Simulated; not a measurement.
# Random displacements in Ni$_{3}$Ge

These are results of DFT PBEsol, scalar-relativistic, plane waves, PAW, not measurements. Settings: plane waves to 420 eV, k-mesh 14×14×14 (Γ-centred), Gaussian smearing 0.15 eV. No spin polarisation. A magnetic state may lie lower. Energies are free energies at this smearing, counted from the undisturbed cell; pressure is positive in compression.

The starting cell (relaxed at this level; it needn't be the usual structure):

```
CELL_PARAMETERS angstrom
3.52491 0.00000 0.00000
0.00000 3.52491 0.00000
0.00000 0.00000 3.52491
ATOMIC_POSITIONS crystal
Ni 0.50000 0.00000 0.50000
Ni 0.00000 0.50000 0.50000
Ni 0.50000 0.50000 0.00000
Ge 0.00000 0.00000 0.00000
```

The atoms are displaced (Å, in the unstrained cell):

```
atom ux uy uz
 Ni1   0.120   0.078   0.010
 Ni2  -0.090   0.004   0.023
 Ni3  -0.011  -0.023  -0.011
 Ge4  -0.019  -0.059  -0.022
```

Strain (Voigt, engineering shear): (0.0015, -0.0034, -0.0021, 0.0179, 0.0140, 0.0127).

(1) What are the energy change, the stress and the forces?

Answers

(1) ΔE = 61.2 meV/atom; stress (xx, yy, zz, yz, xz, xy; compression positive) (3.45, 5.53, 3.57, -1.69, -1.44, -0.28) GPa.
| atom | Fx (eV/Å) | Fy | Fz |
| --- | --- | --- | --- |
| Ni1 | -1.70 | -0.89 | -0.19 |
| Ni2 | 1.65 | 0.22 | -0.37 |
| Ni3 | -0.58 | 0.43 | 0.32 |
| Ge4 | 0.63 | 0.24 | 0.23 |

Cost: 1 run of about 1.3 core-minutes, on AMD EPYC 9R45 (Zen 5) (shared hosts).